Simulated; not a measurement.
# CaFe2As2 (I4/mmm): equation of state

One table from this session's results is given with a row withheld; the runs are named, their logs left out.

Program: an electronic-structure code. Level of theory: DFT PBE, scalar-relativistic, plane waves, PAW. These are calculated values, not measurements.

Spin polarisation is switched off on purpose; where the compound carries moments, volume, stiffness and gap are then not the real material's.

### The system as given

Symmetry: I4/mmm, No. 139, tetragonal system. The conventional cell has a = 3.980 Å, b = 3.980 Å, c = 10.421 Å, α = 90.00°, β = 90.00°, γ = 90.00°. Ca (site symmetry 4/mmm) is surrounded by 8 As at 3.16 Å and 8 Fe at 3.28 Å. Around Fe (site symmetry -4m2) lie 4 As at 2.31 Å. As (site symmetry 4mm) has 4 Fe at 2.31 Å and 1 As at 2.88 Å and 4 Ca at 3.16 Å as nearest neighbours.

Coordinates:

```cif
data_structure
_symmetry_space_group_name_H-M 'I4/mmm'
_symmetry_Int_Tables_number 139
_cell_length_a 3.9802
_cell_length_b 3.9802
_cell_length_c 10.4212
_cell_angle_alpha 90.000
_cell_angle_beta 90.000
_cell_angle_gamma 90.000
_cell_volume 165.09
loop_
_atom_site_label
_atom_site_type_symbol
_atom_site_symmetry_multiplicity
_atom_site_Wyckoff_symbol
_atom_site_fract_x
_atom_site_fract_y
_atom_site_fract_z
_atom_site_occupancy
Ca1 Ca 2 b 0.50000 0.50000 0.00000 1
Fe1 Fe 4 d 0.50000 0.00000 0.25000 1
As1 As 4 e 0.50000 0.50000 0.36186 1
```

This cell comes from an earlier session at PBE: 16.509 Å³/atom at 0.02 GPa, on a 12×12×12 mesh.

Volume factors to run: 0.980, 1.020, 0.960, 1.040.

The first run:

input.yaml reads:

```yaml
crystal:
  lattice:
    - [0.0, 2.795553672, 5.1756240171]
    - [2.795553672, 0.0, 5.1756240171]
    - [2.795553672, 2.795553672, 0.0]
  atoms:
    - { symbol: Ca, position: [0.5, 0.5, 0.5] }
    - { symbol: Fe, position: [0.25, 0.25, 0.25] }
    - { symbol: Fe, position: [0.75, 0.75, 0.75] }
    - { symbol: As, position: [0.8618647523, 0.8618647523, 0.1381352477] }
    - { symbol: As, position: [0.1381352477, 0.1381352477, 0.8618647523] }
basis:
  ecutwfc: 420
  ecutrho_ratio: 4
kpoints:
  mp_grid: { grid: [12, 12, 12] }
hamiltonian:
  xc: pbe
scf:
  occupations: { method: gaussian, width: 0.05 }
output:
  forces: true
  stress: true
  eigenvalues: true
relax:
  f_tol: 0.01
  max_steps: 40
  cell: { stress_tol: 0.1, fix: [volume] }
```

Started as:

```bash
dft run input.yaml --threads 2 --pin off --max-ram 5120MiB --backend cpu --events-out ev --progress --plain --runs-dir out
```

Among the steps run: Scaling the volume by 0.980; Volume × 1.020; Scaling the volume by 0.960; At 1.040 of the relaxed volume.

One of the session's tables, all rows but one given; the rest of the session is left out.

It belongs to the step «Energy and pressure against volume». 

| volume (Å³/atom) | energy (meV/atom) | pressure (GPa) |
| --- | --- | --- |
| 15.849 | 7.64 | 3.89 |
| 16.179 | ? | ? |
| 16.509 | 0.00 | 0.02 |
| 16.840 | 1.59 | -1.52 |
| 17.170 | 6.07 | -2.80 |

Q: Estimate the row for volume (Å³/atom) = 16.179 from the others.

Worked estimate for «energy (meV/atom)». A straight line through the neighbours (15.849, 7.64) and (16.509, 0.00) gives 7.64 + (0.00 − 7.64) × (16.179 − 15.849) / (16.509 − 15.849) = 3.82; a parabola fitted to 3 rows on both sides gives 2.02.

**Answer.** energy (meV/atom): 1.82; pressure (GPa): 1.80. In «energy (meV/atom)» the line misses by +2.00 and the parabola by +0.20.

To keep in mind: Warnings in the runs' records: structure snapped to symmetry.

Timing: 5 of the runs behind this (inputs of 5 atoms) needed 74 s to 1.9 min of wall time each (median 80 s), on 2 threads of Arm Neoverse V1. The hosts were shared, and the program was a development build.
